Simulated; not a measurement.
The following input was run with an electronic-structure code.

```yaml
crystal:
  lattice:
    - [7.6977453978, 0.0, 0.0]
    - [0.0, 5.4431279707, 0.0]
    - [0.0, 0.0, 24.2818090484]
  atoms:
    - { symbol: Zn, position: [0.25, 0.5, 0.3294647439] }
    - { symbol: Zn, position: [0.75, 0.5, 0.3294647439] }
    - { symbol: S, position: [0.5, 0.25, 0.3294647439] }
    - { symbol: S, position: [0.0, 0.25, 0.3294647439] }
    - { symbol: Zn, position: [0.5, 0.0, 0.408718985] }
    - { symbol: Zn, position: [0.0, 0.0, 0.408718985] }
    - { symbol: S, position: [0.75, 0.75, 0.408718985] }
    - { symbol: S, position: [0.25, 0.75, 0.408718985] }
    - { symbol: Zn, position: [0.75, 0.5006510222, 0.4913635082] }
    - { symbol: Zn, position: [0.25, 0.5006510222, 0.4913635082] }
    - { symbol: S, position: [0.0, 0.2519157338, 0.4884655837] }
    - { symbol: S, position: [0.5, 0.2519157338, 0.4884655837] }
    - { symbol: Zn, position: [0.0, -0.0665454218, 0.550128028] }
    - { symbol: Zn, position: [0.5, -0.0665454218, 0.550128028] }
    - { symbol: S, position: [0.25, 0.7343213086, 0.572104804] }
    - { symbol: S, position: [0.75, 0.7343213086, 0.572104804] }
    - { symbol: F, position: [0.3913148161, 0.0868372014, 0.6589393556] }
    - { symbol: "N", position: [0.25, 0.200410155, 0.6379977528] }
    - { symbol: F, position: [0.1097827596, 0.0841226116, 0.6589393556] }
    - { symbol: F, position: [0.2489024242, 0.430270652, 0.6589393556] }
basis:
  ecutwfc: 420
kpoints:
  mp_grid: { grid: [2, 3, 1] }
hamiltonian:
  xc: pbe
scf:
  occupations: { method: gaussian, width: 0.05 }
output:
  forces: true
  eigenvalues: true
  write_density: true
  write_potential: true
  elf: true
  volumetric_format: npy
relax:
  adjacent_minimum: "off"
  f_tol: 0.04
  max_steps: 100
  constraints: [{ sites: [0, 1, 2, 3, 4, 5, 6, 7] }]
efield:
  axis: 3
  dipole_correction: true
  ramp_width: 0.04
```

Command:
```bash
dft run input.yaml --threads 4 --pin off --max-ram 10240MiB --backend cpu --events-out ev --progress --plain --runs-dir out
```

These are results of DFT PBE, scalar-relativistic, plane waves, PAW, not measurements.

Part of what the program printed, abridged (final results; tables in files aren't shown):

```
WARN: The output density's exchange-correlation potential varies sharply where the density is thin. Do not read a vacuum level from v_tot or v_xc, or from such a field of the output density. On a cell that repeats whose density bears no net charge and no dipole along the vacuum's axis use v_es (v_loc + v_h of the components); under efield.dipole_correction with no amplitude use v_es + v_field, which holds any external_charges[].barrier, or the levels of the report's work_function block, which leave it out; under a non-zero efield.amplitude the vacuum is tilted and has no level; on a cell that repeats and bears such a dipole with no correction it is tilted too, and efield.dipole_correction wi ...
SCF converged after 7 iterations
Free energy (F): -36581.433422 eV
Harris-Foulkes:  -36581.433422 eV  (|F-HF|=2.57e-8)
Internal energy: -36581.433422 eV  (E = F + TS)
E sigma→0 (E₀):  -36581.433422 eV
Fermi energy:    -0.947333 eV
Dipole field:    D = -0.027882 V/Å  (p = -0.156766 e·Å, saw-weighted, corrected)
Work function:   Φ+ = 5.2166 eV   Φ− = 4.5396 eV
Levels:          The Fermi level and band energies are counted from a zero that moves with the ramp; work functions are not
--- Per-component energies (eV) ---
  E_band       = -1381.776443
  E_kinetic    = 2629.782245
  E_local      = -104820.779505  (includes V_loc(G=0)·N_el)
  E_nonlocal   = 5409.309473
  E_hartree    = 50158.837046
  E_xc         = -2162.222529
  E_vxc        = -1482.462647  (∫ρ·V_xc dr)
  E_paw        = -20154.493890  (= ΣΔE_a)
  E_vpaw       = -3434.609007  (= ΣTr[D̂ρ^β])
  E_aug_tail   = 0.003312  (compensation charges beyond the density's cutoff)
  E_efield     = 0.002185  (sawtooth field / dipole correction)
  E_vefield    = -0.687195  (∫n·V_field dr)
  E_ewald      = 32358.128240
  E_smearing   =  0.000000  (= −TS)
--- Forces (eV/Å), atoms counted from 1 ---
  atom   1  Zn    -0.00001221    -1.18806949     1.13781402
  atom   2  Zn     0.00002374    -1.18820687     1.13805037
  atom   3  S     -0.00011649     0.68740825    -0.80757223
  atom   4  S      0.00012984     0.68742766    -0.80769277
  atom   5  Zn     0.00027775     0.27570123    -0.16123922
  atom   6  Zn    -0.00027125     0.27567209    -0.16146380
  atom   7  S      0.00013893     0.22572787    -0.16927893
  atom   8  S      0.00021571     0.22504084    -0.16922201
  atom   9  Zn     0.00002566    -0.00021392     0.00041662
  atom  10  Zn    -0.00003697     0.00005214     0.00130418
  atom  11  S     -0.00008028     0.00062167    -0.00055867
  atom  12  S      0.00008870     0.00066508    -0.00054148
  atom  13  Zn     0.00001481     0.00036150     0.00084201
  atom  14  Zn     0.00003248     0.00034127     0.00099334
  atom  15  S      0.00002129    -0.00127432     0.00053963
  atom  16  S      0.00001975    -0.00042709    -0.00080351
  atom  17  F     -0.00656887     0.00610071    -0.00407306
  atom  18  N     -0.00152882    -0.00959654     0.01266114
  atom  19  F      0.01004061     0.00997687    -0.00213639
  atom  20  F     -0.00240720    -0.00726595    -0.00798151
--- Band table (eV) ---
  k-point 0: bands = ["-30.1961", "-27.0837", "-27.0509", "-16.6579", "-14.6279", "-14.0134", "-13.9557", "-13.8239", "-13.5672", "-13.3703", "-13.2201", "-13.0031", "-11.5869", "-11.5676", "-9.9184", "-8.2327", "-8.2152", "-8.2028", "-8.0938", "-8.0833", "-8.0450", "-8.0418", "-8.0232", "-8.0094", "-7.9871", "-7.9806", "-7.9755", "-7.9583", "-7.9419", "-7.9315", "-7.8736", "-7.8684", "-7.8398", "-7.8147", "-7.8030", "-7.7903", "-7.7854", "-7.7783", "-7.7678", "-7.7525", "-7.7458", "-7.7413", "-7.7218", "-7.7126", "-7.6416", "-7.6372", "-7.6369", "-7.6292", "-7.6139", "-7.6099", "-7.6041", "-7.5772", "-7.5244", "-7.5166", "-7.5154", "-7.4813", "-7.3988", "-6.5578", "-6.5184", "-6.1493", "-6. ...
  k-point 1: bands = ["-30.1946", "-27.0872", "-27.0508", "-16.6486", "-14.4169", "-14.0324", "-13.9397", "-13.8118", "-13.7064", "-13.3638", "-13.3050", "-12.9942", "-11.5854", "-11.5737", "-9.9155", "-8.2217", "-8.1718", "-8.1318", "-8.0762", "-8.0453", "-8.0285", "-8.0276", "-8.0227", "-8.0072", "-8.0047", "-8.0038", "-7.9630", "-7.9578", "-7.9407", "-7.9230", "-7.9148", "-7.9008", "-7.8897", "-7.8153", "-7.7965", "-7.7937", "-7.7870", "-7.7717", "-7.7604", "-7.7208", "-7.7191", "-7.7001", "-7.6775", "-7.6767", "-7.6365", "-7.6274", "-7.6226", "-7.6216", "-7.6190", "-7.6113", "-7.5713", "-7.5604", "-7.5327", "-7.5217", "-7.5088", "-7.3989", "-7.3830", "-6.6239", "-6.5729", "-6.5537", "-6. ...
  k-point 2: bands = ["-30.1961", "-27.0837", "-27.0509", "-16.6578", "-14.3676", "-14.3675", "-13.8583", "-13.8581", "-13.4786", "-13.4768", "-13.1119", "-13.1119", "-11.5866", "-11.5680", "-9.9181", "-8.2426", "-8.2425", "-8.1270", "-8.1268", "-8.0647", "-8.0645", "-8.0328", "-8.0327", "-8.0151", "-8.0150", "-7.9629", "-7.9628", "-7.9533", "-7.9529", "-7.8972", "-7.8972", "-7.8963", "-7.8957", "-7.8539", "-7.8537", "-7.8196", "-7.8194", "-7.7714", "-7.7714", "-7.7361", "-7.7357", "-7.7135", "-7.7131", "-7.6951", "-7.6947", "-7.6460", "-7.6452", "-7.6365", "-7.6316", "-7.5989", "-7.5987", "-7.5813", "-7.5812", "-7.4532", "-7.4529", "-7.3085", "-7.3085", "-6.5593", "-6.5182", "-6.1967", "-6. ...
  k-point 3: bands = ["-30.1946", "-27.0872", "-27.0508", "-16.6484", "-14.2086", "-14.2085", "-13.9065", "-13.9064", "-13.5446", "-13.5428", "-13.1551", "-13.1551", "-11.5851", "-11.5741", "-9.9151", "-8.1890", "-8.1889", "-8.1013", "-8.1012", "-8.0344", "-8.0344", "-8.0170", "-8.0167", "-8.0001", "-8.0001", "-7.9717", "-7.9716", "-7.9450", "-7.9448", "-7.9271", "-7.9269", "-7.9023", "-7.9021", "-7.8605", "-7.8604", "-7.8092", "-7.8091", "-7.7678", "-7.7676", "-7.7491", "-7.7488", "-7.7234", "-7.7230", "-7.6931", "-7.6928", "-7.6368", "-7.6281", "-7.6281", "-7.6263", "-7.5972", "-7.5969", "-7.5685", "-7.5683", "-7.4877", "-7.4877", "-7.4461", "-7.4456", "-6.5717", "-6.5576", "-6.1432", "-6. ...
--- Relaxed structure (13 steps of the walk, 13 accepted, 0 SCFs on fresh bases) ---
  F+E_penalty+E_count = -36581.43342242 eV   max|allowed force component| = 1.266e-2 eV/Å
  atoms:
    - { symbol: Zn, position: [0.24999999, 0.5, 0.3294647439] }
    - { symbol: Zn, position: [0.75, 0.5, 0.3294647439] }
    - { symbol: S, position: [0.49999999, 0.25, 0.3294647439] }
    - { symbol: S, position: [0.0, 0.25, 0.3294647439] }
    - { symbol: Zn, position: [0.49999999, 0.0, 0.408718985] }
    - { symbol: Zn, position: [0.0, 0.0, 0.408718985] }
    - { symbol: S, position: [0.75, 0.75, 0.408718985] }
    - { symbol: S, position: [0.24999999, 0.75, 0.408718985] }
    - { symbol: Zn, position: [0.75001803, 0.50052556, 0.49135453] }
    - { symbol: Zn, position: [0.25002543, 0.50034195, 0.49132907] }
    - { symbol: S, position: [-1.00728038e-5, 0.25220613, 0.48843568] }
    - { symbol: S, position: [0.50005439, 0.25219400, 0.48844039] }
    - { symbol: Zn, position: [-0.00011960, -0.06643783, 0.55010714] }
    - { symbol: Zn, position: [0.50020395, -0.06643212, 0.55012154] }
    - { symbol: S, position: [0.25003744, 0.73465329, 0.57198497] }
    - { symbol: S, position: [0.75004575, 0.73426899, 0.57207690] }
    - { symbol: F, position: [0.39082197, 0.10035971, 0.71707408] }
    - { symbol: N, position: [0.24575553, 0.23333460, 0.69897497] }
    - { symbol: F, position: [0.10861384, 0.09257219, 0.72006227] }
    - { symbol: F, position: [0.24680733, 0.43404462, 0.73469168] }
```

The relaxation met its thresholds.

It took 4 min on 4 threads of Intel(R) Xeon(R) Platinum 8259CL CPU @ 2.50GHz (Skylake/Cascade Lake), with other jobs on the host, peak memory 2.1 GiB.